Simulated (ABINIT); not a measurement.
# HgS (F-43m) in ABINIT: notebook

Aim: see how the results for HgS move with the level of theory and the settings. Levels: PBEsol, LDA, r2SCAN. Tasks: single point.

Program: ABINIT 10.8.3 (patched build). These are calculated values, not measurements. Logs are shortened: lines on timing, memory, paths and dates and some standing lists are left out, and cuts for length are marked. The log counts tension as positive stress, the text compression.

### Step 1. The crystal as given

The structure is cubic, space group F-43m (No. 216). Conventional cell: a = 5.852 Å, b = 5.852 Å, c = 5.852 Å, α = 90.00°, β = 90.00°, γ = 90.00°. Around Hg (site symmetry -43m) lie 4 S at 2.53 Å. Around S (site symmetry -43m) lie 4 Hg at 2.53 Å.

Measurements of this composition are mostly on another form, of space group No. 152.

### Step 2. Single point, PBEsol

Input file run.abi:

```
pp_dirpath "./"
pseudos "Hg.GGA_PBE-JTH.xml, S.GGA_PBE-JTH.xml"

acell 3*1.0 Angstrom
rprim
     0.0000000000     2.9258500000     2.9258500000
     2.9258500000     0.0000000000     2.9258500000
     2.9258500000     2.9258500000     0.0000000000
ntypat 2
znucl 80 16
natom 2
typat 1 2
xred
     0.0000000000     0.0000000000     0.0000000000
     0.7500000000     0.7500000000     0.7500000000

ecut 20.0
pawecutdg 40.0

kptopt 1
ngkpt 3 3 3
nshiftk 1
shiftk 0.0 0.0 0.0

ixc -116133

nband 13
occopt 3
tsmear 0.05 eV

nstep 100
tolvrs 1.0e-9

iomode 3
prtwf 0
prteig 0
prtebands 0
enunit 2
prtden 1
prtvha 1
prtvclmb 1
prtpot 1
```

Potentials or basis: JTH PAW PBE v2.0.

Launch:

```sh
> abinit run.abi > log 2>&1
```

run.abo:

```text
.Version 10.8.3 of ABINIT
 Symmetries : space group F-4 3 m (#216); Bravais cF (face-center cubic)
================================================================================
 Values of the parameters that define the memory need of the present run
     intxc =       0    ionmov =       0      iscf =      17    lmnmax =      18
     lnmax =       6     mgfft =      32  mpssoang =       3    mqgrid =    3001
     natom =       2  nloc_mem =       2    nspden =       1   nspinor =       1
    nsppol =       1      nsym =      24    n1xccc =       1    ntypat =       2
    occopt =       3   xclevel =       2
       mpw =        1464          nfft =       32768          nkpt =           4
 PAW method is used; the additional fine FFT grid is defined by:
   mgfftf=        48    nfftf =    110592
================================================================================
================================================================================

--------------------------------------------------------------------------------
------------- Echo of variables that govern the present computation ------------
--------------------------------------------------------------------------------
 -outvars: echo values of preprocessed input variables --------
            acell      1.8897261259E+00  1.8897261259E+00  1.8897261259E+00 Bohr
              amu      2.00590000E+02  3.20660000E+01
             ecut      2.00000000E+01 Hartree
           enunit           2
              ixc     -116133
         kptrlatt        3    0    0      0    3    0      0    0    3
          kptrlen      2.34577945E+01
            natom           2
            nband          13
            ngfft          32      32      32
          ngfftdg          48      48      48
             nkpt           4
            nstep         100
             nsym          24
           ntypat           2
           occopt           3
        pawecutdg      4.00000000E+01 Hartree
         pawxcdev           0
        prtebands           0
           prteig           0
           prtpot           1
         prtvclmb           1
           prtvha           1
            prtwf           0
            rprim      0.0000000000E+00  2.9258500000E+00  2.9258500000E+00
                       2.9258500000E+00  0.0000000000E+00  2.9258500000E+00
                       2.9258500000E+00  2.9258500000E+00  0.0000000000E+00
          spgroup         216
           tolvrs      1.00000000E-09
           tsmear      1.83746611E-03 Hartree
            typat      1  2
           useylm           1
           xangst      0.0000000000E+00  0.0000000000E+00  0.0000000000E+00
                       4.3887750000E+00  4.3887750000E+00  4.3887750000E+00
            xcart      0.0000000000E+00  0.0000000000E+00  0.0000000000E+00
                       8.2935827782E+00  8.2935827782E+00  8.2935827782E+00
             xred      0.0000000000E+00  0.0000000000E+00  0.0000000000E+00
                       7.5000000000E-01  7.5000000000E-01  7.5000000000E-01
            znucl       80.00000   16.00000
[... 154 lines left out ...]
    2      0.00000000000000    -0.00000000000000     0.00000000000000
 frms,max,avg= 2.9141637E-30 4.5656171E-30   0.000E+00  0.000E+00  0.000E+00 h/b

 cartesian forces (eV/Angstrom) at end:
    1     -0.00000000000000     0.00000000000000    -0.00000000000000
    2      0.00000000000000    -0.00000000000000     0.00000000000000
 frms,max,avg= 1.4985232E-28 2.3477347E-28   0.000E+00  0.000E+00  0.000E+00 e/A
 length scales=  1.889726125908  1.889726125908  1.889726125908 bohr
              =  1.000000000000  1.000000000000  1.000000000000 angstroms
 Fermi (or HOMO) energy (hartree) =   0.12096   Average Vxc (hartree)=  -0.34177
 Eigenvalues (hartree) for nkpt=   4  k points:
 kpt#   1, nband= 13, wtk=  0.03704, kpt=  0.0000  0.0000  0.0000 (reduced coord)
  -0.36873   -0.14442   -0.14442   -0.14442   -0.11131   -0.11131    0.09800    0.11969
   0.11969    0.11969    0.33502    0.33502    0.33502
      occupation numbers for kpt#   1
   2.00000    2.00000    2.00000    2.00000    2.00000    2.00000    1.99999    1.33334
   1.33334    1.33334    0.00000    0.00000    0.00000
 prteigrs : prtvol=0 or 1, do not print more k-points.

 Fermi (or HOMO) energy (eV) =   3.29159   Average Vxc (eV)=  -9.30001
 Eigenvalues (   eV  ) for nkpt=   4  k points:
 kpt#   1, nband= 13, wtk=  0.03704, kpt=  0.0000  0.0000  0.0000 (reduced coord)
 -10.03374   -3.92990   -3.92990   -3.92990   -3.02893   -3.02893    2.66684    3.25694
   3.25694    3.25694    9.11630    9.11630    9.11630
 prteigrs : prtvol=0 or 1, do not print more k-points.

--- !EnergyTerms
iteration_state     : {dtset: 1, }
comment             : Components of total free energy in Hartree
kinetic             :  1.50748966027089E+01
hartree             :  1.15813306869403E+01
xc                  : -6.84936344427941E+00
Ewald energy        : -4.25368314053829E+01
psp_core            :  2.44972771735410E+00
local_psp           : -3.42024362217748E+01
PAW spherical_terms :  1.91934712498590E+00
internal            : -5.25633289394480E+01
'-kT*entropy'       : -2.59916381610267E-04
total_energy        : -5.25635888558296E+01
total_energy_eV     : -1.43032811883092E+03
...

--- !EnergyTermsDC
iteration_state     : {dtset: 1, }
comment             : '"Double-counting" decomposition of free energy'
band_energy         : -1.74941280110695E+00
Ewald energy        : -4.25368314053829E+01
psp_core            :  2.44972771735410E+00
xc_dc               : -1.07552301174435E+01
PAW spherical_terms :  2.83871688725874E-02
internal            : -5.25633594377067E+01
'-kT*entropy'       : -2.59916381610267E-04
total_energy_dc     : -5.25636193540883E+01
total_energy_dc_eV  : -1.43032894873082E+03
...

--- !EnergyTermsWithPAWCore
iteration_state     : {dtset: 1, }
comment             : 'Components of total free energy, including PAW core contributions'
Total energy        : -2.00159979974505E+04
Total energy DC     : -2.00159980279488E+04
Total energy (eV)   : -5.44663052607408E+05
Total energy DC (eV): -5.44663053437308E+05
...

 Cartesian components of stress tensor (hartree/bohr^3)
  sigma(1 1)= -6.78970388E-05  sigma(3 2)=  0.00000000E+00
  sigma(2 2)= -6.78970388E-05  sigma(3 1)=  0.00000000E+00
  sigma(3 3)= -6.78970388E-05  sigma(2 1)=  0.00000000E+00

-Cartesian components of stress tensor (GPa)         [Pressure=  1.9976E+00 GPa]
- sigma(1 1)= -1.99759985E+00  sigma(3 2)=  0.00000000E+00
- sigma(2 2)= -1.99759985E+00  sigma(3 1)=  0.00000000E+00
- sigma(3 3)= -1.99759985E+00  sigma(2 1)=  0.00000000E+00

== END DATASET(S) ==============================================================
================================================================================

 -outvars: echo values of variables after computation  --------
            acell      1.8897261259E+00  1.8897261259E+00  1.8897261259E+00 Bohr
           etotal     -5.2563619354E+01
            fcart     -1.5218723706E-30  4.5656171118E-30 -1.5218723706E-30
                       1.5218723706E-30 -4.5656171118E-30  1.5218723706E-30
            rprim      0.0000000000E+00  2.9258500000E+00  2.9258500000E+00
                       2.9258500000E+00  0.0000000000E+00  2.9258500000E+00
                       2.9258500000E+00  2.9258500000E+00  0.0000000000E+00
           strten     -6.7897038838E-05 -6.7897038838E-05 -6.7897038838E-05
                       0.0000000000E+00  0.0000000000E+00  0.0000000000E+00
           xangst      0.0000000000E+00  0.0000000000E+00  0.0000000000E+00
                       4.3887750000E+00  4.3887750000E+00  4.3887750000E+00
             xred      0.0000000000E+00  0.0000000000E+00  0.0000000000E+00
                       7.5000000000E-01  7.5000000000E-01  7.5000000000E-01
 Calculation completed.
```

It took 17 s on 1 thread of Intel Xeon 6975P-C (Granite Rapids), shared host; peak memory 0.12 GiB.

What came out:

* Free energy: -1430.3289 eV
* Pressure: 2.0 GPa
* Band gap on the k mesh: none (metal or under the smearing width)
* Valence electrons inside the program's atomic spheres: Hg 9.97; S 3.53

Caveat: the k mesh is coarse (spacing up to 0.62 Å⁻¹), so the values aren't converged; the PAW data sets were made with another functional, which shifts forces and pressure a little. The run has no spin-orbit coupling, so splittings on Hg are missing.

### Step 3. Single point, LDA

Input file run.abi:

```
# Pseudopotentials
pp_dirpath "./"
pseudos "Hg.LDA_PW-JTH.xml, S.LDA_PW-JTH.xml"

# Structure
acell 3*1.0
rprim
     0.0000000000     5.5290551817     5.5290551817
     5.5290551817     0.0000000000     5.5290551817
     5.5290551817     5.5290551817     0.0000000000
ntypat 2
znucl 80 16
natom 2
typat 1 2
xcart
     0.0000000000     0.0000000000     0.0000000000
     4.3887750000     4.3887750000     4.3887750000 Angstrom

# Plane-wave basis
ecut 20.0
pawecutdg 40.0

# k points
kptopt 1
ngkpt 3 3 3
nshiftk 1
shiftk 0.0 0.0 0.0

# Exchange and correlation
ixc 7

# Bands and occupations
nband 13
occopt 3
tsmear 0.05 eV

# SCF cycle
nstep 100
tolvrs 1.0e-9

# Output
iomode 3
prtwf 0
prtden 0
prteig 0
prtebands 0
enunit 2
```

Potentials or basis: JTH PAW LDA v2.0.

Launch:

```sh
> abinit run.abi > log 2>&1
```

run.abo:

```text
.Version 10.8.3 of ABINIT
 Symmetries : space group F-4 3 m (#216); Bravais cF (face-center cubic)
================================================================================
 Values of the parameters that define the memory need of the present run
     intxc =       0    ionmov =       0      iscf =      17    lmnmax =      18
     lnmax =       6     mgfft =      32  mpssoang =       3    mqgrid =    3001
     natom =       2  nloc_mem =       2    nspden =       1   nspinor =       1
    nsppol =       1      nsym =      24    n1xccc =       1    ntypat =       2
    occopt =       3   xclevel =       1
       mpw =        1464          nfft =       32768          nkpt =           4
 PAW method is used; the additional fine FFT grid is defined by:
   mgfftf=        48    nfftf =    110592
================================================================================
================================================================================

--------------------------------------------------------------------------------
[... 266 lines left out ...]
- sigma(2 2)=  1.68098631E-01  sigma(3 1)=  0.00000000E+00
- sigma(3 3)=  1.68098631E-01  sigma(2 1)=  0.00000000E+00

== END DATASET(S) ==============================================================
================================================================================

 -outvars: echo values of variables after computation  --------
            acell      1.0000000000E+00  1.0000000000E+00  1.0000000000E+00 Bohr
           etotal     -5.2760442266E+01
            fcart     -0.0000000000E+00 -0.0000000000E+00 -0.0000000000E+00
                      -0.0000000000E+00 -0.0000000000E+00 -0.0000000000E+00
            rprim      0.0000000000E+00  5.5290551817E+00  5.5290551817E+00
                       5.5290551817E+00  0.0000000000E+00  5.5290551817E+00
                       5.5290551817E+00  5.5290551817E+00  0.0000000000E+00
           strten      5.7135563533E-06  5.7135563533E-06  5.7135563533E-06
                       0.0000000000E+00  0.0000000000E+00  0.0000000000E+00
           xangst      0.0000000000E+00  0.0000000000E+00  0.0000000000E+00
                       4.3887749970E+00  4.3887749970E+00  4.3887749970E+00
             xred      0.0000000000E+00  0.0000000000E+00  0.0000000000E+00
                       7.5000000000E-01  7.5000000000E-01  7.5000000000E-01
 Calculation completed.
```

It took 4.5 s on 1 thread of Intel Xeon 6975P-C (Granite Rapids), shared host; peak memory 0.12 GiB.

What came out:

```
Free energy                                           : -1435.6848 eV
Pressure                                              : -0.2 GPa
Band gap on the k mesh                                : none (metal or under the smearing width)
Valence electrons inside the program's atomic spheres : Hg 9.98; S 3.53
```

Caveat: the k mesh is coarse (spacing up to 0.62 Å⁻¹), so the values aren't converged. The run has no spin-orbit coupling, so splittings on Hg are missing.

### Step 4. Single point, r2SCAN

Input file run.abi:

```
# Pseudopotentials
pp_dirpath "./"
pseudos "Hg.GGA_PBE-JTH.xml, S.GGA_PBE-JTH.xml"

# Structure
acell 7.8192648251 7.8192648251 7.8192648251
rprim
     0.0000000000     0.7071067812     0.7071067812
     0.7071067812     0.0000000000     0.7071067812
     0.7071067812     0.7071067812     0.0000000000
ntypat 2
znucl 80 16
natom 2
typat 1 2
xred
     0.0000000000     0.0000000000     0.0000000000
     0.7500000000     0.7500000000     0.7500000000

# Plane-wave basis
ecut 24.0
pawecutdg 46.0

# k points
kptopt 1
ngkpt 3 3 3
nshiftk 1
shiftk 0.0 0.0 0.0

# Exchange and correlation
ixc -497498
usekden 1
pawxcdev 0

# Bands and occupations
nband 13
occopt 3
tsmear 0.05 eV

# SCF cycle
nstep 100
tolvrs 1.0e-8

# Output
iomode 3
prtwf 0
prtden 0
prteig 0
prtebands 0
enunit 1
```

Potentials or basis: JTH PAW PBE v2.0.

Launch:

```sh
> abinit run.abi > log 2>&1
```

Run time: 30 s. Hardware: 1 thread of Intel Xeon 6975P-C (Granite Rapids), shared host; peak memory 0.14 GiB.

Results (log left out):

```yaml
Free_energy: 5.0018 eV
Pressure: 3.9 GPa
Band_gap_on_the_k_mesh: none (metal or under the smearing width)
Valence_electrons_inside_the_program's_atomic_spheres: Hg 9.98; S 3.55
```

Levels at points of the mesh, in eV from the Fermi level:
```tsv
k point	band 5	band 6	band 7	band 8	band 9	band 10	band 11	band 12	band 13
(0.00, 0.00, 0.00)	-6.50	-6.50	-0.24	-0.04	-0.04	-0.04	6.38	6.38	6.38
```

Caveat: the k mesh is coarse (spacing up to 0.62 Å⁻¹), so the values aren't converged; totals of a meta-GGA on PAW files have another zero than those of a GGA; the PAW data sets were made with another functional, which shifts forces and pressure a little.

### Step 5. The runs side by side

```csv
level,potentials or basis,cutoff (eV),fine-grid cutoff,gap on the mesh (eV),pressure (GPa)
PBEsol,JTH PAW PBE v2.0,544,1088.46 eV,none,2.0
LDA,JTH PAW LDA v2.0,544,1088.46 eV,none,-0.2
r2SCAN,JTH PAW PBE v2.0,653,1251.72 eV,none,3.9
```

Alike in all rows: task single point; no spin polarisation; cell as given; k mesh 3 × 3 × 3; smearing fermi-dirac 0.05 eV; the mesh is coarse, so values aren't converged.

Caveats: all runs use coarse meshes; the PAW data sets were made with another functional, which shifts forces and pressure a little (some runs); totals of a meta-GGA on PAW files have another zero than those of a GGA (some runs).

Total energies depend on the potentials used, so only differences within one code and one set of settings carry meaning.
